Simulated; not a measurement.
NiPt:

```
Pt Ni
1.0
     2.70994    0.00000    0.00000
     0.00000    2.70994    0.00000
     0.00000    0.00000    3.57832
Pt Ni
1 1
Direct
  0.00000 0.00000 0.00000
  0.50000 0.50000 0.50000
```

The cell comes from a database or a generator and needn't be the stable form of this composition.

Base run:

```yaml
Program: an electronic-structure code
Functional: PBEsol
Potentials_or_basis: all-electron LAPW, scalar-relativistic
Cutoff: 291 eV
Density_cutoff: 1165 eV
Basis_error_allowed: 0.001 eV/atom
k_mesh: 10 × 10 × 8
Occupations: fermi-dirac, width 0.05 eV
Spin: collinear spin, ferromagnetic start
Starting_moments: "[0.0, 1.0] μB"
Hubbard_terms: Ni d U = 2 eV, Pt d U = 2 eV
```

Its results: pressure -3.6 GPa; net moment 1.21 μB per cell; site moments Pt +0.37; Ni +0.88 μB.

**Question.** After a change of settings the same cell gave: pressure -11.9 GPa; net moment 1.00 μB per cell; site moments Pt +0.33; Ni +0.69 μB. Which change was it?
A. hubbard terms from Ni d U = 2 eV, Pt d U = 2 eV to none
B. functional from PBEsol to LDA; hubbard terms from Ni d U = 2 eV, Pt d U = 2 eV to none
C. k mesh from 10 × 10 × 8 to 7 × 7 × 6; hubbard terms from Ni d U = 2 eV, Pt d U = 2 eV to none
D. k mesh from 10 × 10 × 8 to 7 × 7 × 6

**Answer.** B.

Caveats: the magnetic state may not be the lowest (some runs); U is the effective U less J, on atomic orbitals that reach past the spheres (some runs); the U is typed as a test and isn't derived for this compound (some runs).

Not every run made on this cell is shown here.

Run times: 7 timed runs behind this (inputs of 2 atoms) took 28 s to 2.6 min of wall time each (median 42 s), on 2 threads of various Arm Neoverse and Intel Xeon processors. Among them: PBEsol+U single point, 38 s; PBEsol band structure (2 runs), 35 to 42 s each; PBEsol single point (2 runs), 28 to 72 s each; LDA band structure, 2.6 min. Each time covers all that its run computed. The hosts were shared, so the times are rough. The program was a development build.
